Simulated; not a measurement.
# SrCd: a shear that moves c along a

The task here is to estimate one member of a computed series from the others.

Computed with an electronic-structure code (DFT r2SCAN, scalar-relativistic, plane waves, PAW, unless a step's input says otherwise).

2 further runs of the same task are left out: 2 set aside as unsound or not needed.

**Starting point**

It takes space group Pm-3m (No. 221, cubic). The conventional cell has a = 4.044 Å, b = 4.044 Å, c = 4.044 Å, α = 90.00°, β = 90.00°, γ = 90.00°. Around Sr (site symmetry m-3m) lie 8 Cd at 3.50 Å. Around Cd (site symmetry m-3m) lie 8 Sr at 3.50 Å.

Structure file:

```cif
data_structure
_symmetry_space_group_name_H-M 'Pm-3m'
_symmetry_Int_Tables_number 221
_cell_length_a 4.0441
_cell_length_b 4.0441
_cell_length_c 4.0441
_cell_angle_alpha 90.000
_cell_angle_beta 90.000
_cell_angle_gamma 90.000
_cell_volume 66.14
loop_
_atom_site_label
_atom_site_type_symbol
_atom_site_symmetry_multiplicity
_atom_site_Wyckoff_symbol
_atom_site_fract_x
_atom_site_fract_y
_atom_site_fract_z
_atom_site_occupancy
Sr1 Sr 1 b 0.50000 0.50000 0.50000 1
Cd1 Cd 1 a 0.00000 0.00000 0.00000 1
```

This cell was relaxed beforehand with the same method: volume 33.07 Å³/atom, gap on the mesh none (metal).

The unstrained cell comes from an earlier run at this level (2 atoms, E(σ→0) -11823.9814 eV, gap none (metal)).

Set-up of the first run:

Contents of input.yaml:

```yaml
crystal:
  lattice:
    - [4.0441003946, 0.0, 0.0]
    - [0.0, 4.0441003946, 0.0]
    - [0.0808820079, 0.0, 4.0441003946]
  atoms:
    - { symbol: Sr, position: [0.5, 0.5, 0.5] }
    - { symbol: Cd, position: [0.0, 0.0, 0.0] }
basis:
  ecutwfc: 500
kpoints:
  mp_grid: { grid: [14, 14, 14] }
hamiltonian:
  xc: r2scan
scf:
  occupations: { method: gaussian, width: 0.1 }
output:
  forces: true
  stress: true
  eigenvalues: true
  write_density: true
  write_potential: true
  elf: true
  volumetric_format: npy
```

Run with:

```sh
$ dft run input.yaml --threads 1 --pin off --max-ram 2560MiB --backend cpu --events-out ev --progress --plain --runs-dir out
```

Among the steps run: Strain +2.0 %; At +4.0 %; At +6.0 %; At +8.0 %; At +12.0 %.

One table of the session follows, with a row left open; its other results are not shown here.

Lengths are those of the vectors of the cell that was run; stresses in GPa:

| strain (%) | ΔE (meV/atom) | c (Å) |
| --- | --- | --- |
| +0.0 | 0.0 | 4.044 |
| +2.0 | 0.9 | 4.045 |
| +4.0 | 3.5 | 4.047 |
| +6.0 | 7.8 | 4.051 |
| +8.0 | ? | ? |
| +12.0 | 31.7 | 4.073 |

Q: Estimate the row for strain (%) = +8.0 from the others.

Worked estimate for «ΔE (meV/atom)». A straight line through the neighbours (6.0, 7.8) and (12.0, 31.7) gives 7.8 + (31.7 − 7.8) × (8.0 − 6.0) / (12.0 − 6.0) = 15.8; a parabola fitted to 3 rows on both sides gives 13.9.

The run gave: ΔE (meV/atom): 13.9; c (Å): 4.057. In «ΔE (meV/atom)» the line misses by +1.9 and the parabola by 0.0.

ΔE is over the unstrained cell. Stress in GPa, positive in compression, on the Cartesian axes of the input. 

Wall-clock times with 2 atoms in the input: r2SCAN cell relaxation, 39 s; r2SCAN single point (6 runs), 18 s to 2.5 min each. They ran on one thread of Arm Neoverse V1. Each time covers all that its run computed. The hosts were shared with other jobs. The program was a development build.
